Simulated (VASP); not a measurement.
# ScAl (Pm-3m) in VASP: equation of state, part 2 of 2

VASP 6.6.1. Earlier steps stand in the parts before.

## Step 4: Equation of state, PBE, 18.76 Å³/atom (volume scaled by 0.98)

The input, INCAR:

```
PREC     = Accurate       # precision mode
ENCUT    = 520            # plane-wave cutoff, eV
EDIFF    = 1E-7           # SCF threshold, eV
ISMEAR   = -1             # smearing method
SIGMA    = 0.05           # smearing width, eV
LREAL    = False          # projectors in reciprocal space
LASPH    = True           # aspherical terms in the spheres
NELM     = 100            # most SCF steps
ALGO     = Normal         # electronic algorithm
ISIF     = 2              # what is computed and relaxed
LWAVE    = False          # write WAVECAR
LCHARG   = False          # write CHGCAR
GGA      = PE             # functional
NBANDS   = 14             # bands
```

The input, KPOINTS:

```
regular mesh
0
Gamma
  8 8 8
```

The input, POSCAR:

```
ScAl
1.0
    3.3477284967      0.0000000000      0.0000000000
    0.0000000000      3.3477284967      0.0000000000
    0.0000000000      0.0000000000      3.3477284967
Sc Al
1 1
Direct
    0.5000000000      0.5000000000      0.5000000000
    0.0000000000      0.0000000000      0.0000000000
```

Potentials or basis: VASP PAW PBE potentials, release 64 (Sc_sv, Al).

Launch:

```console
cat potpaw_PBE.64/Sc_sv/POTCAR potpaw_PBE.64/Al/POTCAR > POTCAR
mpirun -np 1 vasp_std > vasp.out
```

OUTCAR:

```text
PREC = Accurate
   ENCUT = 520
   EDIFF = 1E-7
   ISMEAR = -1
   LREAL = False
   LASPH = True
   NELM = 100
   ISIF = 2
   GGA = PE

 ion  position               nearest neighbor table
   1  0.500  0.500  0.500-   2 2.90   2 2.90   2 2.90   2 2.90   2 2.90   2 2.90   2 2.90   2 2.90

   2  0.000  0.000  0.000-   1 2.90   1 2.90   1 2.90   1 2.90   1 2.90   1 2.90   1 2.90   1 2.90

  LATTYP: Found a simple cubic cell.
 ALAT       =     3.3477284967

  Lattice vectors:

 A1 = (   3.3477284967,   0.0000000000,   0.0000000000)
 A2 = (   0.0000000000,   3.3477284967,   0.0000000000)
 A3 = (   0.0000000000,   0.0000000000,   3.3477284967)

Analysis of symmetry for initial positions (statically):
=====================================================================
 Subroutine PRICEL returns:
 Original cell was already a primitive cell.

 Routine SETGRP: Setting up the symmetry group for a
 simple cubic supercell.

 Subroutine GETGRP returns: Found 48 space group operations
 (whereof 48 operations were pure point group operations)
 out of a pool of 48 trial point group operations.

The static configuration has the point symmetry O_h .

Analysis of symmetry for dynamics (positions and initial velocities):
=====================================================================
 Subroutine PRICEL returns:
 Original cell was already a primitive cell.

 Routine SETGRP: Setting up the symmetry group for a
 simple cubic supercell.

 Subroutine GETGRP returns: Found 48 space group operations
 (whereof 48 operations were pure point group operations)
 out of a pool of 48 trial point group operations.

The dynamic configuration has the point symmetry O_h .

 Subroutine INISYM returns: Found 48 space group operations
 (whereof 48 operations are pure point group operations),
 and found     1 'primitive' translations

----------------------------------------------------------------------------------------

                                     Primitive cell

  volume of cell :      37.5190

  direct lattice vectors                    reciprocal lattice vectors
     3.347728497  0.000000000  0.000000000     0.298710006  0.000000000  0.000000000
     0.000000000  3.347728497  0.000000000     0.000000000  0.298710006  0.000000000
     0.000000000  0.000000000  3.347728497     0.000000000  0.000000000  0.298710006

  length of vectors
     3.347728497  3.347728497  3.347728497     0.298710006  0.298710006  0.298710006

  position of ions in fractional coordinates (direct lattice)
     0.500000000  0.500000000  0.500000000
     0.000000000  0.000000000  0.000000000

  ion indices of the primitive-cell ions
   primitive index   ion index
                 1           1
                 2           2

----------------------------------------------------------------------------------------

 KPOINTS: regular mesh

Automatic generation of k-mesh.
 Grid dimensions read from file:
 generate k-points for:    8    8    8

 Generating k-lattice:

  Cartesian coordinates                     Fractional coordinates (reciprocal lattice)
     0.037338751  0.000000000  0.000000000     0.125000000  0.000000000  0.000000000
     0.000000000  0.037338751  0.000000000     0.000000000  0.125000000  0.000000000
     0.000000000  0.000000000  0.037338751     0.000000000  0.000000000  0.125000000
[... 50 lines left out ...]
   number of dos      NEDOS =    301   number of ions     NIONS =      2
   total plane-waves  NPLWV =  21952
   dimension x,y,z NGX =    28 NGY =   28 NGZ =   28
   dimension x,y,z NGXF=    56 NGYF=   56 NGZF=   56
   ions per type =               1   1
   NGX,Y,Z   is equivalent  to a cutoff of  13.90, 13.90, 13.90 a.u.
   NGXF,Y,Z  is equivalent  to a cutoff of  27.81, 27.81, 27.81 a.u.
 SYSTEM =  unknown system
   PREC   = accura    normal or accurate (medium, high low for compatibility)
   ISTART =      0    job   : 0-new  1-cont  2-samecut
   ICHARG =      2    charge: 1-file 2-atom 10-const
   ISPIN  =      1    spin polarized calculation?
   LNONCOLLINEAR =      F non collinear calculations
   LSORBIT =      F    spin-orbit coupling
   LASPH  =      T    aspherical Exc in radial PAW
   ENCUT  =  520.0 eV  38.22 Ry    6.18 a.u.   6.22  6.22  6.22*2*pi/ulx,y,z
   NELM   =    100;   NELMIN=  2; NELMDL= -5     # of ELM steps
   EDIFF  = 0.1E-06   stopping-criterion for ELM
   LREAL  =      F    real-space projection
   EDIFFG = 0.1E-05   stopping-criterion for IOM
   NSW    =      0    number of steps for IOM
   IBRION =     -1    ionic relax: 0-MD 1-quasi-New 2-CG
   NFREE  =      0    steps in history (QN), initial steepest desc. (CG)
   ISIF   =      2    stress and relaxation
   ISYM   =      2    0-nonsym 1-usesym 2-fastsym
   POTIM  = 0.5000    time-step for ionic-motion
   TEBEG  =    0.0;   TEEND  =   0.0 temperature during run
   PSTRESS=    0.0 pullay stress
   NELECT =      14.0000    total number of electrons
   NUPDOWN=      -1.0000    fix difference up-down
   EMIN   =  10.00;   EMAX   =-10.00  energy-range for DOS
   EFERMI =   0.00;   METHOD = LEGACY
   ISMEAR =    -1;   SIGMA  =   0.05  broadening in eV -4-tet -1-fermi 0-gaus
   EFERMI_NEDOS =   21; number of points for ismear=-14 and -15
   IALGO  =     38    algorithm
   IMIX   =      4    mixing-type and parameters
     AMIX     =   0.40;   BMIX     =  1.00
     AMIX_MAG =   1.60;   BMIX_MAG =  1.00
  volume/ion in A,a.u.               =      18.76       126.60
  Fermi-wavevector in a.u.,A,eV,Ry     =   1.178602  2.227235 18.899899  1.389103
  Thomas-Fermi vector in A             =   2.314928
   LORBIT       =      0    0 simple, 1 ext, 2 COOP (PROOUT), +10 PAW based schemes
   GGA     = PE    functional components
   LHFCALC =     F    Hartree Fock is set to
   AEXX    =    0.0000 exact exchange contribution
   IVDW    =     0    specifies the selected vdW correction
   LEPSILON=     F    determine dielectric tensor
   LRPA    =     F    only Hartree local field effects (RPA)
 non-spin polarized calculation
  energy-cutoff  :      520.00
  volume of cell :       37.52
 maximum number of plane-waves:      1024
 NGX is ok and might be reduce to    28
   NGX = 13   NGY = 13   NGZ = 13

 number of electron      14.0000002 magnetization

 Free energy of the ion-electron system (eV)
  ---------------------------------------------------
  ext. energy  EPLUGINS =         0.00000000
  ---------------------------------------------------
  free energy    TOTEN  =       -10.88134048 eV

  energy without entropy =      -10.87253141  energy(sigma->0) =      -10.87693594

 E-fermi :   6.2263     XC(G=0): -10.3914

 val. band max:        6.2124816353   @ k =   0.5000   0.1250   0.1250
 cond. band min:       6.2597831061   @ k =   0.5000   0.3750   0.1250
 fundamental gap:      0.0473014709
 Fermi energy:         6.2263305071

 k-point     1 :       0.0000    0.0000    0.0000
  band No.  band energies     occupation
      1     -43.1675      2.00000
      2     -21.7521      2.00000
      3     -21.7521      2.00000
      4     -21.7521      2.00000
      5      -2.3319      2.00000
      6       5.5237      2.00000
      7       5.5237      2.00000
      8       8.9951      0.00000
      9       8.9951      0.00000
     10       8.9951      0.00000
     11      10.0351      0.00000
     12      10.0351      0.00000
     13      10.0351      0.00000
     14      14.9068      0.00000
[... 564 lines left out ...]
      1     -43.1208      2.00000
      2     -21.8903      2.00000
      3     -21.8903      2.00000
      4     -21.8903      2.00000
      5       3.6186      2.00000
      6       3.6186      2.00000
      7       3.6186      2.00000
      8       5.8392      1.99913
      9       9.1894      0.00000
     10       9.1894      0.00000
     11       9.1894      0.00000
     12      10.0627      0.00000
     13      10.0627      0.00000
     14      13.0770      0.00000

------------------------ aborting loop because EDIFF is reached ----------------------------------------

  FORCE on cell =-STRESS in cart. coord.  units (eV):
  Direction    XX          YY          ZZ          XY          YZ          ZX
  --------------------------------------------------------------------------------------
  -------------------------------------------------------------------------------------
  Total        0.5498298      0.5498298      0.5498298     -0.0000000      0.0000000     -0.0000000
  in kB       23.4794645     23.4794645     23.4794645     -0.0000000      0.0000000     -0.0000000
  external PRESSURE =      23.4794645 kB  Pullay stress =       0.0000000 kB

 VOLUME and BASIS-vectors are now :
 -----------------------------------------------------------------------------
  energy-cutoff  :      520.00
  volume of cell :       37.52
      direct lattice vectors                 reciprocal lattice vectors
     3.347728497  0.000000000  0.000000000     0.298710006  0.000000000  0.000000000
     0.000000000  3.347728497  0.000000000     0.000000000  0.298710006  0.000000000
     0.000000000  0.000000000  3.347728497     0.000000000  0.000000000  0.298710006

 POSITION                                       TOTAL-FORCE (eV/Angst)
 -----------------------------------------------------------------------------------
      1.67386      1.67386      1.67386         0.000000      0.000000      0.000000
      0.00000      0.00000      0.00000         0.000000      0.000000      0.000000
 -----------------------------------------------------------------------------------
    total drift:                                0.000000      0.000000      0.000000

  FREE ENERGIE OF THE ION-ELECTRON SYSTEM (eV)
  ---------------------------------------------------
  free  energy   TOTEN  =       -10.8813404816 eV

  energy  without entropy=      -10.8725314073  energy(sigma->0) =      -10.87693594
```

It took 18 s on 1 thread of Intel Xeon Platinum 8488C (Sapphire Rapids), shared host; peak memory 0.16 GiB.

Results:

```yaml
Free_energy: -10.8813 eV
Pressure: 2.3 GPa
Band_gap_on_the_k_mesh: none (metal or under the smearing width)
```

## Step 5: Equation of state, PBE, 19.53 Å³/atom (volume scaled by 1.02)

The input, INCAR:

```
SYSTEM = ScAl
PREC     = Accurate       ! precision mode
ENCUT    = 520            ! plane-wave cutoff, eV
EDIFF    = 1E-7           ! SCF threshold, eV
ISMEAR   = -1             ! smearing method
SIGMA    = 0.05           ! smearing width, eV
LREAL    = .FALSE.        ! projectors in reciprocal space
LASPH    = .TRUE.         ! aspherical terms in the spheres
NELM     = 100            ! most SCF steps
ALGO     = Normal         ! electronic algorithm
ISIF     = 2              ! what is computed and relaxed
LWAVE    = .FALSE.        ! write WAVECAR
LCHARG   = .FALSE.        ! write CHGCAR
GGA      = PE             ! functional
NBANDS   = 14             ! bands
```

The input, KPOINTS:

```
regular mesh
0
G
  8 8 8
  0 0 0
```

The input, POSCAR:

```
ScAl
1.0
    3.3926698123      0.0000000000      0.0000000000
    0.0000000000      3.3926698123      0.0000000000
    0.0000000000      0.0000000000      3.3926698123
Sc Al
1 1
Direct
    0.5000000000      0.5000000000      0.5000000000
    0.0000000000      0.0000000000      0.0000000000
```

Launch:

```console
cat potpaw_PBE.64/Sc_sv/POTCAR potpaw_PBE.64/Al/POTCAR > POTCAR
mpirun -np 1 vasp_std > vasp.out
```

It took 16 s on 1 thread of Intel Xeon Platinum 8488C (Sapphire Rapids), shared host; peak memory 0.16 GiB.

Results (log left out):

| Quantity | Value |
| --- | --- |
| Free energy | -10.8885 eV |
| Pressure | -0.9 GPa |
| Band gap on the k mesh | none (metal or under the smearing width) |

## Step 6: Equation of state, PBE, 19.91 Å³/atom (volume scaled by 1.04)

The input, INCAR:

```
PREC = Accurate
ENCUT = 520
EDIFF = 1E-7
ISMEAR = -1
SIGMA = 0.05
LREAL = False
LASPH = True
NELM = 80
ALGO = Normal
ISIF = 2
LWAVE = False
LCHARG = False
GGA = PE
NBANDS = 14
```

The input, KPOINTS:

```
regular mesh
0
Gamma
  8 8 8
```

The input, POSCAR:

```
ScAl
1.0
    3.4147007531      0.0000000000      0.0000000000
    0.0000000000      3.4147007531      0.0000000000
    0.0000000000      0.0000000000      3.4147007531
Sc Al
1 1
Direct
    0.5000000000      0.5000000000      0.5000000000
    0.0000000000      0.0000000000      0.0000000000
```

Potentials or basis: VASP PAW PBE potentials, release 64 (Sc_sv, Al).

Launch:

```console
cat potpaw_PBE.64/Sc_sv/POTCAR potpaw_PBE.64/Al/POTCAR > POTCAR
mpirun -np 1 vasp_std > vasp.out
```

It took 15 s on 1 thread of Intel Xeon Platinum 8488C (Sapphire Rapids), shared host; peak memory 0.16 GiB.

It converged, with:

| Item | Value |
| --- | --- |
| Free energy | -10.8813 eV |
| Pressure | -2.2 GPa |
| Band gap on the k mesh | none (metal or under the smearing width) |

## Step 7: Equation of state, PBE, 20.29 Å³/atom (volume scaled by 1.06)

The input, INCAR:

```
SYSTEM = ScAl
PREC = Accurate
ENCUT = 520
EDIFF = 1E-7
ISMEAR = -1
SIGMA = 0.05
LREAL = .FALSE.
LASPH = .TRUE.
NELM = 60
ALGO = Normal
ISIF = 2
LWAVE = .FALSE.
LCHARG = .FALSE.
GGA = PE
NBANDS = 14
```

The input, KPOINTS:

```
regular mesh
0
G
  8 8 8
  0 0 0
```

The input, POSCAR:

```
ScAl
1.0
    3.4364510258      0.0000000000      0.0000000000
    0.0000000000      3.4364510258      0.0000000000
    0.0000000000      0.0000000000      3.4364510258
Sc Al
1 1
Direct
    0.5000000000      0.5000000000      0.5000000000
    0.0000000000      0.0000000000      0.0000000000
```

Launch:

```console
cat potpaw_PBE.64/Sc_sv/POTCAR potpaw_PBE.64/Al/POTCAR > POTCAR
mpirun -np 1 vasp_std > vasp.out
```

Run time: 17 s. Hardware: 1 thread of Intel Xeon Platinum 8488C (Sapphire Rapids), shared host; peak memory 0.16 GiB.

The run converged. Its results:

- Free energy: -10.8679 eV
- Pressure: -3.5 GPa
- Band gap on the k mesh: none (metal or under the smearing width)

## Step 8: Equation of state, PBE

Potentials or basis: VASP PAW PBE potentials, release 64 (Sc_sv, Al).

This step only gathers the single runs of the series.

Results:

| Item | Value |
| --- | --- |
| Equilibrium volume | 19.32 Å³/atom |
| Bulk modulus | 77 GPa |
| Pressure derivative of the bulk modulus | 4.0 |

Energy against volume, from the lowest point:
```
volume (Å³/atom)  energy (meV/atom)
          17.994              24.19
          18.377              11.61
          18.759               3.69
          19.142               0.00
          19.525               0.13
          19.908               3.72
          20.291              10.42
```
